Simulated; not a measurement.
input.yaml

```yaml
crystal:
  lattice:
    - [2.6431723651, 1.5260362766, 2.4344936107]
    - [-2.6431723651, 1.5260362766, 2.4344936107]
    - [0.0, -3.052072553, 2.4344936107]
  atoms:
    - { symbol: Ba, position: [0.0, 0.0, 0.0] }
    - { symbol: C, position: [0.5947903235, 0.5947903235, 0.5947903235] }
    - { symbol: C, position: [0.4052096765, 0.4052096765, 0.4052096765] }
basis:
  ecutwfc: 420
kpoints:
  mp_grid: { grid: [9, 9, 9] }
hamiltonian:
  xc: pbe
scf:
  occupations: { method: gaussian, width: 0.02 }
output:
  forces: true
  stress: true
  eigenvalues: true
  write_density: true
  write_potential: true
  elf: true
  volumetric_format: npy
```

Command:
```bash
dft run input.yaml --threads 1 --pin off --max-ram 1331MiB --backend cpu --events-out ev --progress --plain --runs-dir out
```

Theory: DFT PBE, scalar-relativistic, plane waves, PAW.

Part of what the program printed, abridged (final results; tables in files aren't shown):

```
SCF 1 converged in 6 iterations: F = -6450.578191 eV  dr2 = 2.37e-10
SCF converged after 6 iterations
Free energy (F): -6450.578191 eV
Harris-Foulkes:  -6450.578191 eV  (|F-HF|=1.82e-11)
Internal energy: -6450.578191 eV  (E = F + TS)
E sigma→0 (E₀):  -6450.578191 eV
Fermi energy:    7.485405 eV
--- Per-component energies (eV) ---
  E_band       = -37.512467
  E_kinetic    = 334.914996
  E_local      = -437.737811  (includes V_loc(G=0)·N_el)
  E_nonlocal   = 111.680024
  E_hartree    = 125.929798
  E_xc         = -261.803403
  E_vxc        = -251.323457  (∫ρ·V_xc dr)
  E_paw        = -5422.539153  (= ΣΔE_a)
  E_vpaw       = -46.906037  (= ΣTr[D̂ρ^β])
  E_aug_tail   = 0.000009  (compensation charges beyond the density's cutoff)
  E_ewald      = -901.022651
  E_smearing   =  0.000000  (= −TS)
--- Forces (eV/Å), atoms counted from 1 ---
  atom   1  Ba     0.00000000     0.00000000     0.00000000
  atom   2  C      0.00000000     0.00000000    -6.17255791
  atom   3  C      0.00000000     0.00000000     6.17255791
--- Stress (GPa, compression-positive) ---
       -0.175399       0.000000       0.000000
        0.000000      -0.175399       0.000000
        0.000000       0.000000     -19.790053
  P = ⅓ Tr σ = -6.7136 GPa (-67.136 kbar)
--- Band table (eV; the first three rows and the last of 85) ---
  k-point 0: bands = ["-19.5878", "-5.0172", "-4.4970", "-4.4970", "-4.4219", "3.8867", "5.0577", "6.5468", "6.5468", "8.1055", "8.1055", "12.3031", "12.3031"]
  k-point 1: bands = ["-19.5790", "-5.2342", "-4.4856", "-4.4277", "-4.3150", "3.6628", "5.1573", "6.4126", "6.4921", "8.2145", "8.5363", "12.1333", "12.4214"]
  k-point 2: bands = ["-19.5564", "-5.6003", "-4.4565", "-4.3990", "-4.0698", "3.1972", "5.2735", "6.2640", "6.3572", "8.5275", "9.5232", "11.7053", "12.6998"]
  k-point 84: bands = ["-19.3811", "-5.1266", "-4.9907", "-4.9689", "-4.4896", "1.7665", "4.3024", "4.3724", "6.8649", "12.0725", "12.3847", "13.8888", "14.1708"]
```

The calculation finished and met its thresholds.

Timing: the PBE single point behind this (3 atoms in its input) took 11 s of wall time on one thread (processor not recorded). The program was a development build.
